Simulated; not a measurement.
Runs of the program on Au. Symmetry: P6_3/mmc, No. 194, hexagonal system. Conventional cell: a = 2.900 Å, b = 2.900 Å, c = 4.880 Å, α = 90.00°, β = 90.00°, γ = 120.00°. Au (site symmetry -6m2) is surrounded by 12 Au at 2.90 to 2.96 Å. This isn't the form of Au at room conditions, which is fcc.

```tsv
task	level	potentials or basis	spin	k mesh	cutoff (eV)	basis error allowed	pressure (GPa)	V0 of scaled cells (Å³/atom)	B0 (GPa)
band structure	PBEsol	all-electron LAPW, scalar-relativistic	off	11 × 11 × 6	245	0.001 eV/atom	-6.5	-	-
band structure	r2SCAN	all-electron LAPW, scalar-relativistic	off	11 × 11 × 6	245	0.001 eV/atom	(b)	-	-
band structure	PBEsol	all-electron LAPW, relativistic spinors	SOC, no magnetisation	8 × 8 × 4	245	0.001 eV/atom	(a)	-	-
equation of state	r2SCAN	all-electron LAPW, scalar-relativistic	off	11 × 11 × 6	-	0.001 eV/atom	-	17.57	153
band structure	PBEsol	all-electron LAPW, scalar-relativistic	off	8 × 8 × 4	245	0.001 eV/atom	-5.9	-	-
equation of state	PBEsol	all-electron LAPW, scalar-relativistic	off	11 × 11 × 6	-	0.001 eV/atom	-	17.03	171
band structure	LDA	all-electron LAPW, scalar-relativistic	off	11 × 11 × 6	245	0.001 eV/atom	-10.8	-	-
equation of state	PBEsol	all-electron LAPW, scalar-relativistic	off	11 × 11 × 6	-	0.0005 eV/atom	-	17.03	171
```

Alike in all rows: cell as given; smearing fermi-dirac 0.05 eV.

Question: Fill in the values left out.

Answer: (a) -7.5; (b) -1.7.

Caveats: the cell was scaled at fixed shape and fractional positions, which overstates the stiffness of a crystal with free parameters, most of all of layers and chains (some runs); the k mesh is thin for a metal, which can move the energy by tens of meV per atom (some runs).

Not every run made on this cell is shown here.

Wall time of the runs with 2 atoms in the input: LDA band structure, 42 s; PBEsol band structure (2 runs), 42 to 55 s each; r2SCAN band structure, 53 s; PBEsol equation of state (2 runs), 3.7 to 4.2 min each; r2SCAN equation of state, 4.7 min; PBEsol band structure with spin-orbit coupling, 8.4 min. They ran on one thread of various AMD EPYC, Arm Neoverse and Intel Xeon processors. This isn't a like-for-like benchmark. The hosts were shared, so the times are rough. The program was a development build.
